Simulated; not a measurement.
# InSb: distorted cells

These are results of DFT PBEsol, scalar-relativistic, plane waves, PAW, not measurements.

Plane waves to 420 eV, a k mesh through Γ of 12×12×6 on the computed 2-atom cell and Gaussian smearing (0.10 eV); no spin polarisation.

Reference cell:

```
In Sb
1.0
     3.07666    0.00000    0.00000
     0.00000    3.07666    0.00000
     0.00000    0.00000    6.21547
In Sb
1 1
Direct
  0.00000 0.00000 0.00000
  0.00000 0.00000 0.50000
```

Each variant moves atoms of this cell by the vectors given, if any (Å), and then applies a symmetric strain (tensor components, Cartesian axes). The reference cell isn't relaxed at this level. Energies are per atom at zero smearing, counted from the lowest variant. Pressure is positive in compression.

1. strain (xx yy zz yz xz xy, %) -0.53 0.18 -0.57 0.44 0.03 -1.00; moves: In1 (-0.019, 0.054, -0.017); Sb2 (0.019, -0.054, 0.017)
2. strain (xx yy zz yz xz xy, %) -0.07 -0.07 6.70 6.00 -6.00 4.33; moves: In1 (-0.009, 0.009, -0.059); Sb2 (0.009, -0.009, 0.059)
3. no strain; moves: Sb2 (-0.044, -0.007, 0.004)

Task: Order the variants by energy, lowest first.

Result: 1 (0.0 meV/atom), 3 (2.2 meV/atom), 2 (80.0 meV/atom).

Task: Order them by pressure, highest first.

Result: 1 (-1.92 GPa), 3 (-2.31 GPa), 2 (-3.54 GPa).

This form isn't the usual stable structure of the compound.

Cost: 3 timed runs behind this (PBEsol single point; inputs of 2 atoms) took 71 s to 1.8 min of wall time each, on one thread (processor not recorded). Launch command: `dft run input.yaml --threads 1 --pin off --max-ram 1331MiB --backend cpu --events-out ev --progress --plain --runs-dir out`. The program was a development build.
